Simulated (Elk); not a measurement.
# SnO2 (Cassiterite) in Elk: the effect of functional

The system is SnO2 (Cassiterite).

```
Sn O
1.0
     4.73800    0.00000    0.00000
     0.00000    4.73800    0.00000
     0.00000    0.00000    3.18650
Sn O
2 4
Direct
  0.50000 0.50000 0.50000
  0.00000 0.00000 0.00000
  0.80710 0.19290 0.50000
  0.69290 0.69290 0.00000
  0.19290 0.80710 0.50000
  0.30710 0.30710 0.00000
```

Alike in all runs:

* Program: Elk 11.2.3 (patched build)
* Task: band structure
* Potentials or basis: APW+lo
* rgkmax: 8
* k mesh: 6 × 6 × 8
* Occupations: fermi-dirac, width 0.05 eV
* Spin: no spin polarisation

Q: One run gave: gap on the mesh 3.16 eV. Which functional did it use?
A. TB-mBJ
B. LDA
C. PBEsol

A: A.

```tsv
functional	gap on the mesh (eV)
PBEsol	1.17
LDA	1.11
TB-mBJ	3.16
```

Caveats: spin-orbit coupling is left out, which moves the levels of the heavy elements; this is a model potential without an energy functional, so only levels have meaning (some runs).

A k mesh can miss the band edges.

Not every run made on this cell is shown here.

Wall times with 6 atoms in the input: LDA band structure, 2.2 min; PBEsol band structure, 2.4 min; TB-mBJ band structure, 9.9 min. They ran on 8 threads of Arm Neoverse V1. Launch command: `OMP_NUM_THREADS=8 elk`. This isn't a like-for-like benchmark. The hosts were shared with other jobs, which can slow a run.
